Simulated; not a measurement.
# Zn2SeS under changes of volume

One of the cells (21.103 Å³/atom); the others are scaled copies at fixed shape and fractional positions:

```xyz
4
Lattice="1.9537 1.1280 6.3837 -1.9537 1.1280 6.3837 0.0000 -2.2560 6.3837" Properties=species:S:1:pos:R:3 pbc="T T T"
Se    0.0000    0.0000   11.9603
Zn    0.0000    0.0000    9.5061
Zn    0.0000    0.0000    0.0717
S     0.0000    0.0000    2.4006
```

The cell comes from a database or a generator and needn't be the stable form of this composition.

* Program: an electronic-structure code
* Functional: r2SCAN
* Potentials or basis: built-in PAW
* Cutoff: 500 eV (not typed: the program's choice for these potentials)
* k mesh: 8 × 8 × 8
* Occupations: fermi-dirac, width 0.05 eV
* Spin: no spin polarisation

```csv
volume (Å³/atom),energy over the lowest point (meV/atom),pressure (GPa),gap on the mesh (eV),largest force (eV/Å)
19.837,19.41,5.1,2.30,0.076
20.259,?,?,?,?
20.681,2.09,1.6,2.13,0.035
21.103,0.00,0.1,2.04,0.017
21.525,1.69,-1.3,1.96,0.010
21.947,6.77,-2.5,1.88,0.020
22.369,14.91,-3.6,1.80,0.034
```

Problem. What does the run at 20.259 Å³/atom give?

Solution. Energy over the lowest point 8.40 meV/atom; pressure 3.3 GPa; gap on the mesh 2.21 eV; largest force 0.055 eV/Å.

Worked out: A Birch-Murnaghan fit of order 3 (a polynomial in V^(-2/3)) to the other rows has its minimum at 21.12 Å³/atom with B0 = V·E''(V) = 72 GPa and B' = 4.4 at fixed shape and positions, which overstates the stiffness. It gives 8.40 meV/atom at 20.259 Å³/atom, against the run's 8.40, and -dE/dV = 3.3 GPa, against 3.3. A straight line through the other rows of the gap, of slope -4.17 eV per unit of ln V (its deformation potential), gives 2.21 eV, against the run's 2.21.

Energies are extrapolated to zero smearing.

Caveats: the PAW data sets come from PBE, with cores solved anew for the run's functional, which leaves a small shift of forces and pressure.

A mesh can miss the band edges. Spin-orbit coupling on Se is left out.

Time and hardware: 7 timed runs behind this (r2SCAN single point; inputs of 4 atoms) took 14 to 23 s of wall time each (median 17 s), on 2 threads of AMD EPYC 7R43 (Zen 3). Launch command: `dft run input.yaml --threads 2 --pin off --max-ram 5632MiB --backend cpu --events-out ev --progress --plain --runs-dir out`. The hosts were shared, and the program was a development build.
